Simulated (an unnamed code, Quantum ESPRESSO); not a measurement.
AuIn2: the pressure in 2 programs

The cell as given:

The structure is cubic, space group Fm-3m (No. 225). The conventional cell has a = 6.502 Å, b = 6.502 Å, c = 6.502 Å, α = 90.00°, β = 90.00°, γ = 90.00°. Au (site symmetry m-3m) has 8 In at 2.82 Å as nearest neighbours. Around In (site symmetry -43m) lie 4 Au at 2.82 Å.

Kept alike: task relaxation of cell and atoms; functional PBEsol; k mesh 7 × 7 × 7; occupations fermi-dirac, width 0.05 eV; no spin polarisation. The mesh is that of the run's cell of 3 atoms. No spin-orbit coupling.

- A: unnamed code, all-electron LAPW, scalar-relativistic
- B: Quantum ESPRESSO, GBRV 1.5 PBEsol, cutoff 871 eV

| pressure (GPa) | A: volume (Å³/atom) | B: volume (Å³/atom) |
| --- | --- | --- |
| 0 | 23.460 | 22.983 |
| 5 | 21.954 | 21.604 |
| 10 | 20.958 | 20.682 |

Values hold for each row's relaxed cell, which stops near the pressure aimed at. The runs follow the start's structure, whether or not it is the stable one at these pressures.

How large is the effect of the pressure, and do the programs agree on it?

From 0 to 10 GPa the volume moves by -2.502 in A, -2.301 in B (Å³/atom). Row by row the programs differ by 0.276 to 0.477, and over this span the shifts, as printed, agree within about 8 %.

Wall-clock times with 3 atoms in the input: PBEsol cell relaxation in the unnamed code (3 runs), 21 to 30 s each on 2 threads. They ran on Arm Neoverse V2. The hosts were shared, and the unnamed code was a development build. The version of Quantum ESPRESSO was 7.5.
